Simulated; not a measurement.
TiSi:

```
CELL_PARAMETERS angstrom
1.81618 -2.11762 0.00000
1.81618 2.11762 0.00000
0.00000 0.00000 3.80393
ATOMIC_POSITIONS crystal
Ti 0.50000 0.50000 0.00000
Si 0.00000 0.00000 0.50000
```

The cell comes from a database or a generator and needn't be the stable form of this composition.

| Quantity | Value |
| --- | --- |
| Program | unnamed code |
| Task | relaxation of cell and atoms |
| Functional | RPBE |
| Potentials or basis | built-in PAW |
| Cutoff | 420 eV (not typed: the program's choice for these potentials) |
| k mesh | 10 × 10 × 7 |
| Occupations | fermi-dirac, width 0.05 eV |
| Spin | no spin polarisation |

At the start: volume 14.63 Å³/atom.

Task: Where does the relaxation end?

Result: It ends after 4 steps and the volume is 14.95 Å³/atom (+2.2 %); space group Cmmm (No. 65, to 0.05 Å).

The path:
```csv
step,energy change (eV),largest force (eV/Å),volume (Å³)
1,0.0000,0.0000,29.26
2,-0.0055,0.0000,30.03
3,-0.0058,0.0000,29.90
4,-0.0059,0.0000,29.90
```

Final structure:
```cif
data_structure
_symmetry_space_group_name_H-M 'P 1'
_symmetry_Int_Tables_number 1
_cell_length_a 2.8082
_cell_length_b 2.8082
_cell_length_c 3.8391
_cell_angle_alpha 90.000
_cell_angle_beta 90.000
_cell_angle_gamma 98.995
_cell_volume 29.90
loop_
_atom_site_label
_atom_site_type_symbol
_atom_site_fract_x
_atom_site_fract_y
_atom_site_fract_z
_atom_site_occupancy
Ti1 Ti 0.50000 0.50000 0.00000 1
Si1 Si 0.00000 0.00000 0.50000 1
```

Caveat: the plane-wave basis is chosen anew once the cell has moved, so the energies of steps on either side of that aren't comparable; the PAW data sets come from PBE, with cores solved anew for the run's functional, which leaves a small shift of forces and pressure.

Run time: the RPBE cell relaxation behind this (2 atoms in its input) took 10 s of wall time on 2 threads of Arm Neoverse N1, with a peak memory of 0.35 GiB. The command was `dft run input.yaml --threads 2 --pin off --max-ram 5632MiB --backend cpu --events-out ev --progress --plain --runs-dir out`. The host was shared with other jobs. The program was a development build.
